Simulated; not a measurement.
# Fe (Im-3m): further runs

The runs below take Fe through relaxation of cell and atoms, with PBEsol.

Program: an electronic-structure code. These are calculated values, not measurements. Logs are shortened: lines on timing, memory, paths and dates and some standing lists are left out, and cuts for length are marked.

## (1) Starting point

It takes space group Im-3m (No. 229, cubic). The conventional cell has a = 2.886 Å, b = 2.886 Å, c = 2.886 Å, α = 90.00°, β = 90.00°, γ = 90.00°. Fe (site symmetry m-3m) has 8 Fe at 2.50 Å as nearest neighbours.

## (2) Relaxation of cell and atoms, PBEsol, collinear spin, ferromagnetic start, target pressure 5 GPa, at which the enthalpy is minimised

File input.yaml:

```yaml
crystal:
  lattice:
    - [-1.443, 1.443, 1.443]
    - [1.443, -1.443, 1.443]
    - [1.443, 1.443, -1.443]
  atoms:
    - { symbol: Fe, position: [0.0, 0.0, 0.0], spin: 3.0 }
kpoints:
  mp_grid: { grid: [13, 13, 13] }
scf:
  occupations: { method: fermi_dirac, width: 0.05 }
hamiltonian:
  xc: pbesol
  pseudopotentials: { kind: all_electron, lapw: { basis_error: 0.001 } }
magnetization:
  spin_polarized: true
output:
  forces: true
  stress: true
relax:
  f_tol: 0.02
  max_steps: 60
  cell: { p_target: 5 }
```

Potentials or basis: all-electron LAPW, scalar-relativistic.

Started as:

```
> dft run input.yaml --threads 2 --pin off --max-ram 6144MiB --backend cpu --events-out ev --progress --plain --runs-dir out
```

The log of the run:

```text
Warning: RAYON_NUM_THREADS=2 ignored (pool sized by the plan → 2); use --threads N
The last accepted step is kept in <dir> (removed where the run ends without a failure and the disk answers)
LAPW: plane waves up to 9.232 Å⁻¹, error target 1.0e-3 eV per atom; small_component_spin mean_spin; Fe in spheres of 1.212 Å, 16 of its electrons in bands, Dirac shells [] (how accurate: hamiltonian.pseudopotentials.lapw.basis_error, Limitations)
Engine: dft, x86_64-unknown-linux-gnu
Pseudopotentials: kind: all_electron
Pseudopotential: Fe, LAPW, valence charge 16, lapw/all_electron/scalar/gaussian/Fe, Koelling and Harmon's equation, gaussian nucleus
Functional definition: PBEsol
  exchange = pbesol_x
  correlation = pbesol_c
Crystal: 1 atoms, lattice volume = 12.019 Å³
Basis set: ecut = 324.7168809856535 eV, 141 PW (Γ), exchange–correlation at level 2
Bands: 14, of which v1, the nominal top of the filled ones, is band 8 counted from 1 (7 counted from 0)
Symmetry: 48 space group operations
Space group: Im-3m (ITA 229), of the structure as read, at distance tolerance 2.3e-5 Å
Magnetic group: BNS 229.140 (UNI 1642), of the structure as read, at distance tolerance 2.3e-5 Å
k-points: 84 of 2197
Non-local potential: Fe, projectors of the file, none
Initial density: superposition of atomic densities (chi_scale 0.1, normalization cell)
Starting moments: Σ|m| = 3 μB on 1 of 1 site
Initial wavefunctions: plane waves of lowest kinetic energy (no species holds an atomic orbital)
Functional: x = pbesol(κ = 0.804, μ = 0.12345679012345678), c = pbesol(β = 0.046)
iter 1 solved again at ethr=3.98e-5 eV; its pass at ethr=1.00e-1 eV (dr2=6.37e-3 eV) is discarded
SCF iter   1: F=—  HF=-34602.292709 eV  |F-HF|=—  |Δ(HF+E_count)|=         —  Δρ=1.88e-2 (↑1.87e-2 ↓1.88e-2)  dr2=6.50e-3  dr2_m=3.55e-2  M=2.572 μB ∫|m|=2.605 μB  β_m=0.30  ethr=3.98e-5  ⟨swp⟩=3.3  Hψ=17609  notcnv=0
Mixer restart at iter 1: flushing history
preconditioner: auto → none  [metal: Δε(μ)=0.023 eV  Ē_g=14.533 eV  σ=0.050 eV  W_gap=0.11  n_scr=0 (ndim 8)  ℏωp=30.3 eV  f_vac=0.000  D(μ)=1.07/eV (n_scr^D=12)]
SCF iter   2: F=—  HF=-34602.350165 eV  |F-HF|=—  |Δ(HF+E_count)|=         —  Δρ=1.92e-2 (↑1.92e-2 ↓1.86e-2)  dr2=1.97e-3  dr2_m=3.82e-2  M=2.437 μB ∫|m|=2.479 μB  β_m=0.30  ethr=3.98e-5  ⟨swp⟩=2.2  Hψ=6497  notcnv=0
Mixer restart at iter 2: flushing history
SCF iter   3: F=—  HF=-34602.371036 eV  |F-HF|=—  |Δ(HF+E_count)|=   2.09e-2  Δρ=1.49e-2 (↑1.49e-2 ↓1.46e-2)  dr2=9.25e-4  dr2_m=2.34e-2  M=2.401 μB ∫|m|=2.458 μB  β_m=0.64  ethr=1.23e-5  ⟨swp⟩=2.4  Hψ=6086  notcnv=0
SCF iter   4: F=—  HF=-34602.405279 eV  |F-HF|=—  |Δ(HF+E_count)|=   3.42e-2  Δρ=3.26e-3 (↑3.26e-3 ↓2.19e-3)  dr2=3.32e-4  dr2_m=7.11e-4  M=2.246 μB ∫|m|=2.359 μB  β_m=0.50  ethr=5.78e-6  ⟨swp⟩=3.0  Hψ=7413  notcnv=0
SCF iter   5: F=—  HF=-34602.401640 eV  |F-HF|=—  |Δ(HF+E_count)|=   3.64e-3  Δρ=1.04e-3 (↑1.04e-3 ↓1.04e-3)  dr2=3.57e-5  dr2_m=1.00e-4  M=2.251 μB ∫|m|=2.372 μB  β_m=0.71  ethr=2.07e-6  ⟨swp⟩=2.6  Hψ=6251  notcnv=0
iter 6 solved again at ethr=3.50e-9 eV; its pass at ethr=2.23e-7 eV (dr2=5.60e-7 eV) is discarded
SCF iter   6: F=—  HF=-34602.402854 eV  |F-HF|=—  |Δ(HF+E_count)|=         —  Δρ=1.91e-4 (↑1.80e-4 ↓1.91e-4)  dr2=5.60e-7  dr2_m=3.39e-6  M=2.256 μB ∫|m|=2.373 μB  β_m=0.86  ethr=3.50e-9  ⟨swp⟩=2.2  Hψ=10631  notcnv=0
the basis was enlarged: its passes take 1022.2 KiB over the memory plan, 2 of 2 planned eigensolver slots
SCF iter   7: F=—  HF=-34602.402896 eV  |F-HF|=—  |Δ(HF+E_count)|=   4.21e-5  Δρ=1.88e-4 (↑1.78e-4 ↓1.88e-4)  dr2=5.44e-8  dr2_m=3.67e-6  M=2.254 μB ∫|m|=2.371 μB  β_m=0.87  ethr=3.50e-9  ⟨swp⟩=3.0  Hψ=6599  notcnv=0
SCF iter   8: F=—  HF=-34602.402889 eV  |F-HF|=—  |Δ(HF+E_count)|=   6.83e-6  Δρ=4.26e-5 (↑4.26e-5 ↓4.21e-5)  dr2=2.73e-9  dr2_m=1.96e-7  M=2.252 μB ∫|m|=2.368 μB  β_m=0.93  ethr=3.40e-10  ⟨swp⟩=3.0  Hψ=6838  notcnv=0
SCF iter   9: F=—  HF=-34602.402893 eV  |F-HF|=—  |Δ(HF+E_count)|=   3.63e-6  Δρ=2.29e-5 (↑2.29e-5 ↓2.00e-5)  dr2=3.13e-9  dr2_m=4.98e-8  M=2.253 μB ∫|m|=2.369 μB  β_m=0.83  ethr=1.71e-11  ⟨swp⟩=4.0  Hψ=7426  notcnv=0
SCF iter  10: F=—  HF=-34602.402893 eV  |F-HF|=—  |Δ(HF+E_count)|=   2.92e-9  Δρ=2.05e-6 (↑2.05e-6 ↓1.79e-6)  dr2=7.09e-12  dr2_m=4.05e-10  M=2.253 μB ∫|m|=2.369 μB  β_m=0.89  ethr=1.71e-11  ⟨swp⟩=2.8  Hψ=6195  notcnv=0
SCF iter  11: F=-34602.402893 eV  HF=-34602.402893 eV  |F-HF|=7.28e-11  |Δ(HF+E_count)|=   1.15e-8  Δρ=3.07e-7 (↑3.07e-7 ↓3.06e-7)  dr2=3.77e-14  dr2_m=1.03e-11  M=2.253 μB ∫|m|=2.369 μB  ethr=1.00e-12  ⟨swp⟩=2.9  Hψ=6193  notcnv=0
SCF 1 converged in 11 iterations: F = -34602.402893 eV  dr2 = 3.77e-14
relax step   1: F+E_penalty+E_count = -34602.40289297 eV  Δ(F+E_penalty+E_count) = +0.000e0 eV  max|allowed force component| = 0.000e0 eV/Å  Δτ_max = 0.0000 Å  P = -18.105 GPa  Ω = 12.019 Å³  (11 SCF iters, accepted)
[... 15 lines left out ...]
SCF 2 converged in 7 iterations: F = -34602.479476 eV  dr2 = 1.93e-11
relax step   2: F+E_penalty+E_count = -34602.47947650 eV  Δ(F+E_penalty+E_count) = -7.658e-2 eV  max|allowed force component| = 0.000e0 eV/Å  Δτ_max = 0.0000 Å  P = -4.629 GPa  Ω = 11.023 Å³  (7 SCF iters, accepted)
Crystal: 1 atoms, lattice volume = 10.407 Å³
Basis set: ecut = 357.435041043001 eV, 141 PW (Γ), exchange–correlation at level 2
iter 1 solved again at ethr=3.11e-7 eV; its pass at ethr=1.00e-1 eV (dr2=4.98e-5 eV) is discarded
SCF iter   1: F=—  HF=-34602.473590 eV  |F-HF|=—  |Δ(HF+E_count)|=         —  Δρ=4.72e-3 (↑4.72e-3 ↓4.17e-3)  dr2=4.95e-5  dr2_m=1.87e-3  M=2.010 μB ∫|m|=2.088 μB  β_m=0.65  ethr=3.11e-7  ⟨swp⟩=5.0  Hψ=15117  notcnv=0
preconditioner: auto → none  [metal: Δε(μ)=0.018 eV  Ē_g=15.957 eV  σ=0.050 eV  W_gap=0.09  n_scr=0 (ndim 8)  ℏωp=32.6 eV  f_vac=0.000  D(μ)=0.95/eV (n_scr^D=12)]
[... 25 lines left out ...]
iter 1 solved again at ethr=1.25e-9 eV; its pass at ethr=1.00e-1 eV (dr2=2.00e-7 eV) is discarded
SCF iter   1: F=—  HF=-34602.479485 eV  |F-HF|=—  |Δ(HF+E_count)|=         —  Δρ=1.21e-4 (↑1.21e-4 ↓1.07e-4)  dr2=3.78e-8  dr2_m=1.25e-6  M=2.024 μB ∫|m|=2.104 μB  β_m=0.65  ethr=1.25e-9  ⟨swp⟩=5.0  Hψ=14325  notcnv=0
preconditioner: auto → none  [metal: Δε(μ)=0.012 eV  Ē_g=15.794 eV  σ=0.050 eV  W_gap=0.06  n_scr=0 (ndim 8)  ℏωp=32.3 eV  f_vac=0.000  D(μ)=1.04/eV (n_scr^D=12)]
iter 2 solved again at ethr=1.03e-12 eV; its pass at ethr=2.36e-10 eV (dr2=1.64e-10 eV) is discarded
SCF iter   2: F=—  HF=-34602.479484 eV  |F-HF|=—  |Δ(HF+E_count)|=   6.37e-7  Δρ=3.86e-5 (↑3.85e-5 ↓3.86e-5)  dr2=1.63e-10  dr2_m=1.44e-7  M=2.024 μB ∫|m|=2.104 μB  β_m=0.63  ethr=1.03e-12  ⟨swp⟩=2.5  Hψ=11008  notcnv=0
SCF iter   3: F=—  HF=-34602.479484 eV  |F-HF|=—  |Δ(HF+E_count)|=   7.61e-8  Δρ=1.28e-5 (↑1.28e-5 ↓7.03e-6)  dr2=5.29e-9  dr2_m=8.00e-9  M=2.024 μB ∫|m|=2.104 μB  β_m=0.53  ethr=1.02e-12  ⟨swp⟩=3.6  Hψ=7477  notcnv=0
SCF iter   4: F=—  HF=-34602.479484 eV  |F-HF|=—  |Δ(HF+E_count)|=   4.00e-8  Δρ=9.14e-7 (↑9.14e-7 ↓3.33e-7)  dr2=6.91e-11  dr2_m=1.56e-11  M=2.024 μB ∫|m|=2.104 μB  β_m=0.76  ethr=1.02e-12  ⟨swp⟩=3.2  Hψ=7207  notcnv=0
SCF iter   5: F=-34602.479484 eV  HF=-34602.479484 eV  |F-HF|=7.93e-9  |Δ(HF+E_count)|=   7.85e-9  Δρ=2.43e-6 (↑2.43e-6 ↓1.39e-6)  dr2=8.02e-10  dr2_m=3.61e-11  M=2.024 μB ∫|m|=2.104 μB  ethr=1.00e-12  ⟨swp⟩=3.0  Hψ=6606  notcnv=0
SCF 5 converged in 5 iterations: F = -34602.479484 eV  dr2 = 8.02e-10
relax step   5: F+E_penalty+E_count = -34602.47948414 eV  Δ(F+E_penalty+E_count) = +4.900e-4 eV  max|allowed force component| = 0.000e0 eV/Å  Δτ_max = 0.0000 Å  P = +4.990 GPa  Ω = 10.566 Å³  (5 SCF iters, accepted)
iter 1 solved again at ethr=1.00e-12 eV; its pass at ethr=1.00e-1 eV (dr2=5.91e-11 eV) is discarded
SCF iter   1: F=—  HF=-34602.479484 eV  |F-HF|=—  |Δ(HF+E_count)|=         —  Δρ=8.11e-7 (↑8.11e-7 ↓2.34e-7)  dr2=5.91e-11  dr2_m=8.96e-12  M=2.024 μB ∫|m|=2.104 μB  β_m=0.65  ethr=1.00e-12  ⟨swp⟩=4.4  Hψ=12549  notcnv=0
SCF iter   2: F=—  HF=-34602.479484 eV  |F-HF|=—  |Δ(HF+E_count)|=   2.19e-9  Δρ=3.00e-7 (↑3.00e-7 ↓8.42e-8)  dr2=7.84e-12  dr2_m=1.37e-12  M=2.024 μB ∫|m|=2.104 μB  β_m=0.51  ethr=1.00e-12  ⟨swp⟩=3.0  Hψ=6284  notcnv=0
SCF iter   3: F=-34602.479484 eV  HF=-34602.479484 eV  |F-HF|=1.23e-9  |Δ(HF+E_count)|=   1.16e-9  Δρ=1.02e-6 (↑1.02e-6 ↓6.01e-7)  dr2=1.44e-10  dr2_m=6.15e-12  M=2.024 μB ∫|m|=2.104 μB  ethr=1.00e-12  ⟨swp⟩=2.0  Hψ=5932  notcnv=0
SCF 6 converged in 3 iterations: F = -34602.479484 eV  dr2 = 1.44e-10
relax step   6: F+E_penalty+E_count = -34602.47948436 eV  Δ(F+E_penalty+E_count) = -2.170e-7 eV  max|allowed force component| = 0.000e0 eV/Å  Δτ_max = 0.0000 Å  P = +4.991 GPa  Ω = 10.566 Å³  stress off target by 9.47e-3 GPa  SCF on the basis re-selected at this cell (its energy is not comparable with the rows above)  (3 SCF iters)
basis re-selected at this cell: Δ(F+E_penalty+E_count) = -2.170e-7 eV, ΔP = +0.000 GPa vs the last step (what re-selecting the basis moved, after the strain that the cell walked since its last selection, with what the two solves' SCF thresholds leave and, on support functions, any second-order correction that the steps lacked; it is no measure of the basis error at this ecutwfc). This SCF's stress stands 9.47e-3 GPa from its target on what of the cell is left free (relax.cell.stress_tol is 5.00e-2 GPa) and its largest allowed force component is 0.00e0 eV/Å (relax.f_tol is 2.00e-2 eV/Å): within both
SCF converged after 3 iterations
Magnetization: 2.0237 μB (9.0118 up, 6.9882 down)
Absolute magnetization: 2.1035 μB (∫|ρ↑−ρ↓|)
Spin contamination: 0.0257 ħ² per cell (⟨S²⟩ above its minimum at these occupations)
Per-site moments (μB) at R_I (Å): [(2.062245035513902, 1.1612150795990184)]
Free energy (F): -34602.479484 eV
Harris-Foulkes:  -34602.479484 eV  (|F-HF|=1.23e-9)
Internal energy: -34602.471311 eV  (E = F + TS)
E sigma→0 (E₀):  -34602.475398 eV
Entropy (-TS):   -0.008173 eV (-8.173 meV/atom)
Fermi energy:    20.303342 eV
--- Per-component energies (eV) ---
  E_band       = -185.800519
  E_kinetic    = 35075.954121
  E_xc         = -1490.758323
  E_electrostatic = -68187.667109  (all electrons and nuclei)
  E_smearing   = -0.008173  (= −TS)
  E_closure    = 0.000000  (closes the sum)
  E_atoms      = -34592.699444  (free atoms, spherical and without spin; not in F)
  Σ components = -34602.479484   (vs F -34602.479484, Δ=0.00e0)
  Basis errors (estimates in eV, not in F): energy 3.0e-4 per atom: plane waves 2.7e-4 (1.5e-4 summed), levels above the bands 1.6e-148, relativity 9.2e-9, radial functions 3.1e-5, core shells 3.3e-8; eigenvalues (radial functions only) 2.0e-5; not estimated: angular momenta, meshes, grids; target (lapw.basis_error) 1.0e-3; muffin-tin radii Fe 1.161 Å
--- Forces (eV/Å), atoms counted from 1 ---
  atom   1  Fe    -0.00000000    -0.00000000    -0.00000000
  max |Σ_I F_I| component: 2.63e-31 eV/Å
--- Stress (GPa, compression-positive) ---
        4.990534       0.000000       0.000000
        0.000000       4.990534      -0.000000
        0.000000      -0.000000       4.990534
  P = ⅓ Tr σ = 4.9905 GPa (49.905 kbar)
--- Relaxed structure (5 steps of the walk, 5 accepted, 1 SCFs on fresh bases) ---
  F+E_penalty+E_count = -34602.47948436 eV   max|allowed force component| = 0.000e0 eV/Å   (the final SCF, on the basis selected at the relaxed cell)
  cell:  # Å, volume = 10.5655 Å³
    - [-1.382325461409691, 1.382325461409691, 1.382325461409691]
    - [1.382325461409691, -1.382325461409691, 1.382325461409691]
    - [1.382325461409691, 1.382325461409691, -1.382325461409691]
  atoms:
    - { symbol: Fe, position: [0.0, 0.0, 0.0] }
```

It took 88 s on 2 threads of Intel Xeon at 2.50GHz (Skylake/Cascade Lake), shared host; peak memory 0.39 GiB.

What came out:

- Free energy: -34602.4795 eV
- Relaxed volume: 10.57 Å³/atom
- Relaxed cell: a = 2.394 Å, b = 2.394 Å, c = 2.394 Å, α = 109.47°, β = 109.47°, γ = 109.47°
- Space group after relaxing (to 0.05 Å): Im-3m (No. 229)
- Energy change on relaxing (the enthalpy is what falls): -76.6 meV/atom
- Ionic steps: 6
- Pressure after relaxing: 5.0 GPa
- Net moment: 2.02 μB per cell
- Absolute moment: 2.10 μB per cell
- Site moments: Fe +2.06 μB

The path:
| step | energy change (eV) | largest force (eV/Å) | volume (Å³) |
| --- | --- | --- | --- |
| 1 | 0.0000 | 0.0000 | 12.02 |
| 2 | -0.0766 | 0.0000 | 11.02 |
| 3 | -0.0697 | 0.0000 | 10.41 |
| 4 | -0.0771 | 0.0000 | 10.58 |
| 5 | -0.0766 | 0.0000 | 10.57 |
| 6 | -0.0766 | 0.0000 | 10.57 |

Final structure:
```yaml
crystal:
  lattice:
    - [-1.38233, 1.38233, 1.38233]
    - [1.38233, -1.38233, 1.38233]
    - [1.38233, 1.38233, -1.38233]
  atoms:
    - { symbol: Fe, position: [0.00000, 0.00000, 0.00000] }
```

## (3) Relaxation of cell and atoms, PBEsol, collinear spin, ferromagnetic start, target pressure 10 GPa, at which the enthalpy is minimised

input.yaml: that of step 2 with these lines changed.

```diff
@@ -22,2 +22,2 @@
   max_steps: 60
-  cell: { p_target: 5 }
+  cell: { p_target: 10 }
```

Potentials or basis: all-electron LAPW, scalar-relativistic.

Started as:

```
> dft run input.yaml --threads 2 --pin off --max-ram 6144MiB --backend cpu --events-out ev --progress --plain --runs-dir out
```

Run time: 81 s. Hardware: 2 threads of Intel Xeon at 2.50GHz (Skylake/Cascade Lake), shared host; peak memory 0.39 GiB.

Results (log left out):

| Property | Result |
| --- | --- |
| Free energy | -34602.4705 eV |
| Relaxed volume | 10.37 Å³/atom |
| Relaxed cell | a = 2.380 Å, b = 2.380 Å, c = 2.380 Å, α = 109.47°, β = 109.47°, γ = 109.47° |
| Space group after relaxing (to 0.05 Å) | Im-3m (No. 229) |
| Energy change on relaxing (the enthalpy is what falls) | -67.6 meV/atom |
| Ionic steps | 6 |
| Pressure after relaxing | 10.0 GPa |
| Net moment | 2.01 μB per cell |
| Absolute moment | 2.08 μB per cell |
| Site moments | Fe +2.04 μB |

The path:
```csv
step,energy change (eV),largest force (eV/Å),volume (Å³)
1,0.0000,0.0000,12.02
2,-0.0800,0.0000,10.81
3,-0.0546,0.0000,10.20
4,-0.0680,0.0000,10.38
5,-0.0676,0.0000,10.37
6,-0.0676,0.0000,10.37
```

Final structure:
```xyz
1
Lattice="-1.3739 1.3739 1.3739 1.3739 -1.3739 1.3739 1.3739 1.3739 -1.3739" Properties=species:S:1:pos:R:3 pbc="T T T"
Fe    0.0000    0.0000    0.0000
```

## (4) Relaxation of cell and atoms, PBEsol, collinear spin, ferromagnetic start, target pressure 20 GPa, at which the enthalpy is minimised

input.yaml: that of step 3 with these lines changed.

```diff
@@ -22,2 +22,2 @@
   max_steps: 60
-  cell: { p_target: 10 }
+  cell: { p_target: 20 }
```

Started as:

```
> dft run input.yaml --threads 2 --pin off --max-ram 6144MiB --backend cpu --events-out ev --progress --plain --runs-dir out
```

Run time: 78 s. Hardware: 2 threads of Intel Xeon at 2.50GHz (Skylake/Cascade Lake), shared host; peak memory 0.39 GiB.

The run converged. Its results:

| Quantity | Value |
| --- | --- |
| Free energy | -34602.4405 eV |
| Relaxed volume | 10.05 Å³/atom |
| Relaxed cell | a = 2.355 Å, b = 2.355 Å, c = 2.355 Å, α = 109.47°, β = 109.47°, γ = 109.47° |
| Space group after relaxing (to 0.05 Å) | Im-3m (No. 229) |
| Energy change on relaxing (the enthalpy is what falls) | -37.6 meV/atom |
| Ionic steps | 6 |
| Pressure after relaxing | 20.0 GPa |
| Net moment | 1.99 μB per cell |
| Absolute moment | 2.06 μB per cell |
| Site moments | Fe +2.02 μB |

Step by step:
```csv
step,energy change (eV),largest force (eV/Å),volume (Å³)
1,0.0000,0.0000,12.02
2,-0.0696,0.0000,10.41
3,-0.0127,0.0000,9.87
4,-0.0386,0.0000,10.06
5,-0.0376,0.0000,10.05
6,-0.0376,0.0000,10.05
```

Final structure:
```
CELL_PARAMETERS angstrom
-1.35940 1.35940 1.35940
1.35940 -1.35940 1.35940
1.35940 1.35940 -1.35940
ATOMIC_POSITIONS crystal
Fe 0.00000 0.00000 0.00000
```

Caveat: the volume moved by over 15 %.

## (5) Relaxation of cell and atoms, PBEsol, collinear spin, ferromagnetic start, target pressure 30 GPa, at which the enthalpy is minimised

input.yaml: that of step 4 with these lines changed.

```diff
@@ -22,2 +22,2 @@
   max_steps: 60
-  cell: { p_target: 20 }
+  cell: { p_target: 30 }
```

Started as:

```
> dft run input.yaml --threads 2 --pin off --max-ram 6144MiB --backend cpu --events-out ev --progress --plain --runs-dir out
```

Wall time 84 s (2 threads of Intel Xeon at 2.50GHz (Skylake/Cascade Lake), shared host); peak memory 0.39 GiB.

The run converged. Its results:

| Item | Value |
| --- | --- |
| Free energy | -34602.3959 eV |
| Relaxed volume | 9.76 Å³/atom |
| Relaxed cell | a = 2.332 Å, b = 2.332 Å, c = 2.332 Å, α = 109.47°, β = 109.47°, γ = 109.47° |
| Space group after relaxing (to 0.05 Å) | Im-3m (No. 229) |
| Energy change on relaxing (the enthalpy is what falls) | +7.0 meV/atom |
| Ionic steps | 6 |
| Pressure after relaxing | 30.0 GPa |
| Net moment | 1.95 μB per cell |
| Absolute moment | 2.01 μB per cell |
| Site moments | Fe +1.98 μB |

Step by step:
```csv
step,energy change (eV),largest force (eV/Å),volume (Å³)
1,0.0000,0.0000,12.02
2,-0.0659,0.0000,10.35
3,0.0715,0.0000,9.47
4,0.0056,0.0000,9.77
5,0.0070,0.0000,9.76
6,0.0070,0.0000,9.76
```

Final structure:
```cif
data_structure
_symmetry_space_group_name_H-M 'P 1'
_symmetry_Int_Tables_number 1
_cell_length_a 2.3319
_cell_length_b 2.3319
_cell_length_c 2.3319
_cell_angle_alpha 109.471
_cell_angle_beta 109.471
_cell_angle_gamma 109.471
_cell_volume 9.76
loop_
_atom_site_label
_atom_site_type_symbol
_atom_site_fract_x
_atom_site_fract_y
_atom_site_fract_z
_atom_site_occupancy
Fe1 Fe 0.00000 0.00000 0.00000 1
```

Caveat: the volume moved by over 15 %.

## (6) The runs side by side

```tsv
cell	pressure (GPa)	moment (μB)
relaxed to 5 GPa	5.0	2.02
relaxed to 10 GPa	10.0	2.01
relaxed to 20 GPa	20.0	1.99
relaxed to 30 GPa	30.0	1.95
```

Alike in all rows: task relaxation of cell and atoms; level PBEsol; potentials or basis all-electron LAPW, scalar-relativistic; spin collinear, ferromagnetic start; k mesh 13 × 13 × 13; smearing fermi-dirac 0.05 eV; basis error allowed 0.001 eV/atom.

Caveats: the volume moved by over 15 % (some runs).

Compare energies only between runs with the same functional and basis.
